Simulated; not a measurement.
**K2Te under changes of volume**

One of the cells (45.145 Å³/atom); the others are scaled copies at fixed shape and fractional positions:

```xyz
3
Lattice="0.0000 4.0760 4.0760 4.0760 0.0000 4.0760 4.0760 4.0760 0.0000" Properties=species:S:1:pos:R:3 pbc="T T T"
Te    0.0000    0.0000    0.0000
K     6.1140    6.1140    6.1140
K     2.0380    2.0380    2.0380
```

| Item | Value |
| --- | --- |
| Program | unnamed code |
| Functional | LDA |
| Potentials or basis | built-in PAW |
| Cutoff | 420 eV (not typed: the program's choice for these potentials) |
| k mesh | 6 × 6 × 6 |
| Occupations | fermi-dirac, width 0.05 eV |
| Spin | no spin polarisation |

```csv
volume (Å³/atom),energy over the lowest point (meV/atom),pressure (GPa),gap on the mesh (eV)
42.436,0.00,-0.4,2.10
43.339,2.90,-0.7,2.05
44.242,7.42,-0.9,2.01
45.145,?,?,?
46.048,20.60,-1.4,1.92
46.951,28.95,-1.6,1.88
47.854,38.30,-1.7,1.84
```

**Question.** What does the run at 45.145 Å³/atom give?

**Answer.** Energy over the lowest point 13.38 meV/atom; pressure -1.2 GPa; gap on the mesh 1.96 eV.

Worked out: A Birch-Murnaghan fit of order 3 (a polynomial in V^(-2/3)) to the other rows has its minimum at 41.50 Å³/atom, just outside them, with B0 = V·E''(V) = 16.9 GPa and B' = 4.6. It gives 13.37 meV/atom at 45.145 Å³/atom, against the run's 13.38, and -dE/dV = -1.2 GPa, against -1.2. A straight line through the other rows of the gap, of slope -2.16 eV per unit of ln V, gives 1.96 eV, against the run's 1.96.

Energies are extrapolated to zero smearing.

Caveats: spin-orbit coupling is left out, which moves the levels of the heavy elements; the PAW data sets come from PBE, with cores solved anew for the run's functional, which leaves a small shift of forces and pressure.

A mesh can miss the band edges.

Run times: 7 timed runs behind this (LDA single point; inputs of 3 atoms) took 2.4 to 3.6 s of wall time each (median 3.2 s), on 2 threads of Arm Neoverse N1. Launch command: `dft run input.yaml --threads 2 --pin off --max-ram 5632MiB --backend cpu --events-out ev --progress --plain --runs-dir out`. The hosts were shared with other jobs. The program was a development build.
